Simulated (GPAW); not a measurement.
# SrC2 (I4/mmm) in GPAW: reference runs

How does SrC2 come out in PBEsol? The cell is run as given.

Everything below comes from runs of GPAW 26.7.0. Logs are shortened: lines on timing, memory, paths and dates and some standing lists are left out, and cuts for length are marked. The log counts tension as positive stress, the text compression.

### Step 1. Starting point

The structure is tetragonal, space group I4/mmm (No. 139). The conventional cell has a = 4.114 Å, b = 4.114 Å, c = 6.766 Å, α = 90.00°, β = 90.00°, γ = 90.00°. Sr (site symmetry 4/mmm) is surrounded by 10 C at 2.79 to 2.97 Å. C (site symmetry 4mm) has 1 C at 1.19 Å as nearest neighbours.

### Step 2. Single point, PBEsol

Contents of run.py:

```python
from ase import Atoms
from ase.dft.bandgap import bandgap
from ase.io import write
from ase.units import GPa
from gpaw import GPAW, PW, setup_paths

setup_paths.insert(0, '.')

atoms = Atoms(['Sr', 'C', 'C'],
              cell=[[-2.05715, 2.05715, 3.383],
                    [2.05715, -2.05715, 3.383],
                    [2.05715, 2.05715, -3.383]],
              scaled_positions=[[0.0, 0.0, 0.0],
                                [0.588, 0.588, 0.0],
                                [0.412, 0.412, 0.0]],
              pbc=True)

calc = GPAW(mode=PW(800),
            xc='PBEsol',
            kpts={'size': (9, 9, 9), 'gamma': True},
            occupations={'name': 'fermi-dirac', 'width': 0.05},
            nbands=19,
            convergence={'density': 1e-05, 'energy': 1e-05},
            maxiter=150,
            txt='gpaw.txt')
atoms.calc = calc
energy = atoms.get_potential_energy()
forces = atoms.get_forces()
stress = atoms.get_stress()
calc.write('gs.gpw')
write('result.traj', atoms)
print(f'Energy: {energy:.6f} eV')
print('Forces (eV/A):')
print(forces.round(4))
print('Stress (GPa):', (stress / GPa).round(3))
print('Fermi level:', round(calc.get_fermi_level(), 4), 'eV')
print(f'Gap: {bandgap(calc)[0]:.4f} eV, direct: {bandgap(calc, direct=True)[0]:.4f} eV')
```

Potentials or basis: PAW data sets generated in the run's folder for this functional, pw.

The run is started by

```bash
$ gpaw-setup -f PBEsol C Sr
$ OMP_NUM_THREADS=1 python run.py
```

gpaw.txt:

```text
__  _  _
 | _ |_)|_||  |
 |__||  | ||/\| - 26.7.0

Input parameters:
  mode=PW(ecut=800.0),
  convergence={'density': 1e-05, 'energy': 1e-05},
  kpts=MonkhorstPack(size=(9, 9, 9), gamma=True),
  maxiter=150,
  nbands=19,
  occupations=Occupations(name='fermi-dirac', width=0.05),
  xc=XC(name='PBEsol')

Diagonalizing LCAO Hamiltonian
Converting LCAO to pw mode

       C
       C

       Sr

Atoms  # Å, Bohr magnetons
|   | symbol |         x |        y |        z |    initial magnetic moments |
|---|--------|-----------|----------|----------|-----------------------------|
| 0 |     Sr |  0.000000 | 0.000000 | 0.000000 | ( 0.0000,  0.0000,  0.0000) |
| 1 |      C | -0.000000 | 0.000000 | 3.978408 | ( 0.0000,  0.0000,  0.0000) |
| 2 |      C | -0.000000 | 0.000000 | 2.787592 | ( 0.0000,  0.0000,  0.0000) |

Unit cell  # Å
| periodic |         x |         y |         z |  lengths |     angles |
|----------|-----------|-----------|-----------|----------|------------|
|      yes | -2.057150 |  2.057150 |  3.383000 | 4.461885 | 125.090300 |
|      yes |  2.057150 | -2.057150 |  3.383000 | 4.461885 | 125.090300 |
|      yes |  2.057150 |  2.057150 | -3.383000 | 4.461885 |  81.388520 |

Number of symmetries: 16
Symmetry operations  # r_c * U_cc + t_c -> r_c
|    | kind |            matrix            |
|----|------|------------------------------|
|  0 |  σ   |  1, 1, 1,  0, 0,-1,  0,-1, 0 |
|  1 |  C4  |  1, 1, 1,  0, 0,-1, -1, 0, 0 |
|  2 |  E   |  1, 0, 0,  0, 1, 0,  0, 0, 1 |
|  3 |  σ   |  1, 0, 0,  0, 1, 0, -1,-1,-1 |
|  4 |  σ   |  0, 1, 0,  1, 0, 0,  0, 0, 1 |
|  5 |  C2  |  0, 1, 0,  1, 0, 0, -1,-1,-1 |
|  6 |  C2  |  0, 0, 1, -1,-1,-1,  1, 0, 0 |
|  7 |  S4  |  0, 0, 1, -1,-1,-1,  0, 1, 0 |
|  8 |  C4  |  0, 0,-1,  1, 1, 1,  0,-1, 0 |
|  9 |  σ   |  0, 0,-1,  1, 1, 1, -1, 0, 0 |
| 10 |  σ   |  0,-1, 0, -1, 0, 0,  1, 1, 1 |
| 11 |  C2  |  0,-1, 0, -1, 0, 0,  0, 0,-1 |
| 12 |  C2  | -1, 0, 0,  0,-1, 0,  1, 1, 1 |
| 13 |  i   | -1, 0, 0,  0,-1, 0,  0, 0,-1 |
| 14 |  S4  | -1,-1,-1,  0, 0, 1,  1, 0, 0 |
| 15 |  C2  | -1,-1,-1,  0, 0, 1,  0, 1, 0 |

BZ-sampling:
  Number of BZ points: 729
  Number of IBZ points: 75

  Monkhorst-Pack size: [9, 9, 9]
  Monkhorst-Pack shift: [0, 0, 0]

K-points  # in reciprocal-cell coordinates
|     |                                coordinates |     weight |
|-----|--------------------------------------------|------------|
|   0 | (  0.00000000,   0.00000000,   0.00000000) | 0.00137174 |
|   1 | (  0.11111111,  -0.11111111,   0.00000000) | 0.00548697 |
|   2 | (  0.11111111,  -0.11111111,   0.11111111) | 0.00548697 |
|   3 | (  0.11111111,   0.00000000,   0.00000000) | 0.01097394 |
|   4 | (  0.11111111,   0.11111111,  -0.11111111) | 0.00274348 |
|   5 | (  0.22222222,  -0.22222222,   0.00000000) | 0.00548697 |
|   6 | (  0.22222222,  -0.22222222,   0.11111111) | 0.01097394 |
|   7 | (  0.22222222,  -0.22222222,   0.22222222) | 0.00548697 |
|   8 | (  0.22222222,  -0.11111111,   0.00000000) | 0.02194787 |
|   9 | (  0.22222222,  -0.11111111,   0.11111111) | 0.01097394 |
| ... |                                            |            |
|  74 | (  0.44444444,   0.44444444,   0.44444444) | 0.01097394 |

Plane wave coefficients: 2971
Cutoff: 800.0 eV

Spin-components: 1 (collinear spins)
Bands:           19
Projectors:      15
Spin-degeneracy: 2
Datatype:        complex128

Parallelization:
  kpt:    1
  domain: 1
  band:   1

Density:
  Valence electrons: 18.0
  Components: 1
  Grid points: [30 30 30]
  Charge: 0.0  # |e|

Potential:
  Grid points: [30 30 30]

species:
  Sr:
    name:    Strontium
    Z:       38.0
    valence: 10
    core:    28
    charge:  0.0  # [|e|]
    compensation charges:
      type: gauss
      rc: 0.40  # [Å]
      lmax: 2
    cutoffs:
      filter: 2.39  # [Å]
      core: 1.85  # [Å]
    projectors
    | kind |    occ | energy [eV] | rcut [Å] |
    |------|--------|-------------|----------|
    |   4s |  2.000 |     -40.857 |    1.291 |
    |   5s |  2.000 |      -3.535 |    1.291 |
    |   4p |  6.000 |     -22.811 |    1.291 |
    |    p |        |       4.401 |    1.291 |
    |    d |        |       0.000 |    1.254 |

    Using partial waves for Sr as LCAO basis

  C:
    name:    Carbon
    Z:       6.0
    valence: 4
    core:    2
    charge:  0.0  # [|e|]
    compensation charges:
      type: gauss
      rc: 0.20  # [Å]
      lmax: 2
    cutoffs:
      filter: 1.14  # [Å]
      core: 1.14  # [Å]
    projectors
    | kind |    occ | energy [eV] | rcut [Å] |
    |------|--------|-------------|----------|
    |   2s |  2.000 |     -13.648 |    0.635 |
    |   2p |  2.000 |      -5.232 |    0.635 |
    |    s |        |      13.563 |    0.635 |
    |    p |        |      21.979 |    0.635 |
    |    d |        |       0.000 |    0.635 |

    Using partial waves for C as LCAO basis

Reference energy: -88490.509576  # eV

eigensolver:
  PPCG
  Converge bands: occupied
  niter=2

density mixing:
  MSR1-Mixer
  Pratt-step length: 0.05
  Maximum mixing coefficient: 0.75
  Old densities: 10
  SVD Regularization: 0.005
  Good broyden scale: 1.0
  Trust region scale: 1.0
  Backstep threshold: 4.0
  History deletion threshold: 6.0
  Fourier metric: weight=20.0, sigma=0.015

occupation numbers:
  Fermi-Dirac:
    width: 0.0500  # eV

poisson solver:
  ecut: 6400.0  # eV

xc functional:
  name: PBEsol with 2 nearest neighbor stencil

convergence criteria:
- Maximum integral of absolute [dens]ity change: 1e-05 electrons / valence electron
- Maximum [total energy] change in last 3 cyles: 1e-05 eV / valence electron
- Maximum integral of absolute [eigenst]ate change: 4e-08 eV^2 / valence electron
maximum number of iterations: 150

SCF iterations
|iter     | |      energy | eigst |  dens |
|---------|-|-------------|-------|-------|
|iter:   1| |  -23.877980 | +0.35 |       |
|iter:   2| |  -23.201177 | -1.83 | -0.84 |
|iter:   3| |  -20.664866 | -0.78 | -0.89 |
|iter:   4| |  -20.637488 | -2.39 | -1.53 |
|iter:   5| |  -20.639206 | -3.22 | -1.87 |
|iter:   6| |  -20.639306 | -4.61 | -2.70 |
|iter:   7| |  -20.639320c| -5.71 | -3.26 |
|iter:   8| |  -20.639320c| -7.44c| -4.12 |
|iter:   9| |  -20.639320c| -7.71c| -4.70 |
|iter:  10| |  -20.639320c| -8.60c| -5.46c|

Converged in 10 steps
Energy contributions relative to reference atoms: (reference = -88490.509576)

Energy contributions:
  Kinetic:          24.798005
  Coulomb:         -22.527485
  Zero:             -0.221788
  External:          0.000000
  Xc:              -22.688052
  Entropy:          -0.000000
  Spinorbit:         0.000000
  ----------------------------
  Free energy:     -20.639320
  Extrapolated:    -20.639320

dipole moment: (-16.247601, -16.247601, 0.149098)  # |e|*Ang

Fermi level: 3.833
Eigenvalues  # (at kpt = [0.000, 0.000, 0.000])
| band index |      eig [eV] | occ [0-2] |
|------------|---------------|-----------|
|          0 |       -30.242 |     2.000 |
|          1 |       -12.268 |     2.000 |
|          2 |       -12.268 |     2.000 |
|          3 |       -12.148 |     2.000 |
|          4 |        -9.786 |     2.000 |
|          5 |         0.702 |     2.000 |
[... 9 lines left out ...]
|         15 |        12.749 |     0.000 |
|         16 |        13.593 |     0.000 |
|        ... |               |           |
|         18 |        16.639 |     0.000 |

Gap: 1.861 eV
Transition (v -> c):
  (s=0, k=70, n=8, [0.44, 0.44, -0.44]) -> (s=0, k=34, n=9, [0.44, -0.44, 0.00])
Direct/indirect transitions are different
Direct gap: 2.629 eV
Transition at: (s=0, k=34, n=8, [0.44, -0.44, 0.00])

Forces  # eV/Ang
|        x |        y |        z |
|----------|----------|----------|
| -0.00000 |  0.00000 | -0.00000 |  # Sr   0
|  0.00000 | -0.00000 |  6.71658 |  # C    1
| -0.00000 |  0.00000 | -6.71658 |  # C    2

Stress tensor  # eV/Ang^3
|         x |         y |         z |
|-----------|-----------|-----------|
|  0.013412 | -0.000000 |  0.000000 |
| -0.000000 |  0.013412 | -0.000000 |
|  0.000000 | -0.000000 | -0.123727 |

# Writing to gs.gpw (mode='')
```

Wall time 84 s (1 thread of Arm Neoverse V2, shared host); peak memory 0.27 GiB.

What came out:

```yaml
Free_energy: -20.6393 eV
Pressure: 5.2 GPa
Largest_force: 6.717 eV/Å
Band_gap_on_the_k_mesh: 1.86 eV, indirect (least direct gap 2.63 eV)
```

Forces in eV/Å, atoms in the order of the input:
```
Sr   0.000  0.000  0.000
C    0.000  0.000  6.717
C    0.000  0.000 -6.717
```

Levels at points of the mesh, in eV from the valence-band top:
| k point | band 7 | band 8 | band 9 | band 10 | band 11 | band 12 |
| --- | --- | --- | --- | --- | --- | --- |
| (0.00, 0.00, 0.00) | -2.00 | -1.10 | -1.10 | 3.77 | 3.77 | 4.59 |

Caveat: an odd mesh through Γ misses points on the zone boundary, where band edges often lie; forces of over 1 eV/Å show positions far from the minimum, so gaps and moduli don't describe the material at rest.
